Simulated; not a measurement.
Ag₂F: how the free axis answers a strain

Ag₂F, P-3m1, a = 2.980 Å, c = 5.775 Å. The structure is a COD entry; whether it is the stable form wasn't checked. The program: PBE+D3(BJ), PAW, 420 eV, Γ-centred 18×18×8 mesh on 3 atoms, Gaussian smearing 0.10 eV; no spin polarisation. Series: uniaxial strain along c, with a, b and atoms relaxed; x is the strain in per cent. y is the change of a in per cent of 2.980 Å.

```tsv
x (%)	y (%)
-4.5	?
-3.0	1.50
-1.5	0.71
0.0	0.00
1.5	-0.63
3.0	-1.20
4.5	-1.70
```

Fit y = c1 x + c2 x² to the other rows, say what c1 measures, and predict the missing y.

Least squares on the rows shown. y = −0.4501 x + 0.01627 x². So −c1 = 0.450 is Poisson's ratio for this pair of axes. At x = -4.5 the fit asked for gives 2.35 %. The run gave 2.37 %, so the fit is 0.02 % too low, a small miss on the scale of the series.

The cell has an odd number of electrons and ran without spin polarisation, so a magnetic or disproportionated state may lie lower.

Wall time of the runs with 3 atoms in the input, where recorded: PBE+D3(BJ) single point, 4.5 s; PBE+D3(BJ) cell relaxation (6 runs), 80 to 97 s each. They ran on one thread (processor not recorded). Each time covers all that its run computed. The program was a development build.
